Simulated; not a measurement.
## CuCl: a sweep of one setting

```
CELL_PARAMETERS angstrom
0.00000 2.71010 2.71010
2.71010 0.00000 2.71010
2.71010 2.71010 0.00000
ATOMIC_POSITIONS crystal
Cu 0.00000 0.00000 0.00000
Cl 0.75000 0.75000 0.75000
```

Atom numbers follow the list: Cu1, Cl2.

Conventional cell: a = 5.420 Å, b = 5.420 Å, c = 5.420 Å, α = 90.00°, β = 90.00°, γ = 90.00°. Cu (atom 1) is surrounded by 4 Cl at 2.35 Å. Around Cl (atom 2) lie 4 Cu at 2.35 Å.

The cell is COD entry 9013925, as deposited and not checked against the literature; nothing was relaxed.

Theory: DFT, PBE, PAW with the program's default frozen-core files, scalar-relativistic.

Sampling and basis: a Γ-centred 11×11×11 k mesh, Fermi–Dirac smearing of 0.03 eV, cutoff 420 eV, no spin polarisation. One setting is then changed at a time.

P includes the program's estimate of the Pulay (finite-basis) term, listed apart; without it the pressure would be far more sensitive to the cutoff.

```tsv
PAW cutoff (eV)	free energy less the base's (meV/atom)	P (GPa)	Pulay term in P (GPa)	gap on the mesh (eV)
420 (base)	0.0	0.10	0.06	0.530
200	7368	0.30	280.19	2.155
250	1139	1.56	61.94	0.896
350	5.2	0.14	0.69	0.536
500	-1.9	0.10	0.03	0.532
800	-2.4	0.10	0.00	0.532
```

Time and hardware: 6 timed runs behind this (inputs of 2 atoms) took 3.3 to 21 s of wall time each (median 5.4 s), on one thread of Arm Neoverse V2 (where recorded). Launch command of the longest: `dft run input.yaml --threads 1 --pin off --max-ram 3072MiB --backend cpu --events-out ev --progress --plain --runs-dir out`. Some hosts were shared, and the program was a development build.
